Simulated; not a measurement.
Input of a run:

Contents of input.yaml:

```yaml
crystal:
  lattice:
    - [1.4845, -3.929, 0.0]
    - [1.4845, 3.929, 0.0]
    - [0.0, 0.0, 2.932]
  atoms:
    - { symbol: Cr, position: [0.1445, 0.8555, 0.25], spin: 1.5 }
    - { symbol: Cr, position: [0.8555, 0.1445, 0.75], spin: 1.5 }
    - { symbol: B, position: [0.435, 0.565, 0.25] }
    - { symbol: B, position: [0.565, 0.435, 0.75] }
hamiltonian:
  xc: pbesol
  pseudopotentials: { kind: paw }
magnetization:
  spin_polarized: true
  initial_magnetization: 3.0
  spin_locking: { lock_magnetization: hard }
kpoints:
  mp_grid: { grid: [8, 8, 8] }
scf:
  occupations: { method: fermi_dirac, width: 0.05 }
  lower_state_search: "off"
output:
  forces: true
  stress: true
  eigenvalues: true
```

Potentials or basis: built-in PAW.

Launch:

```console
$ dft run input.yaml --threads 2 --pin off --max-ram 5632MiB --backend cpu --events-out ev --progress --plain --runs-dir out
```

**Question.** Estimate the largest force.

**Answer.** 0.400 eV/Å.

**Question.** What does it give for the pressure?

**Answer.** -1.5 GPa.

Stress tensor (GPa, compression positive):
```
-0.30  0.00  0.00
 0.00 -2.36  0.00
 0.00  0.00 -1.83
```

Caveat: the total moment is fixed, so each spin has its own Fermi level; the PAW data sets come from PBE, with cores solved anew for the run's functional, which leaves a small shift of forces and pressure; the thresholds are loose for stress.

The PBEsol single point behind this (4 atoms in its input) took 13 s on 2 threads of Intel Xeon at 2.5 GHz (Skylake/Cascade Lake), with a peak memory of 0.43 GiB. The host was shared, so the time is rough. The program was a development build.
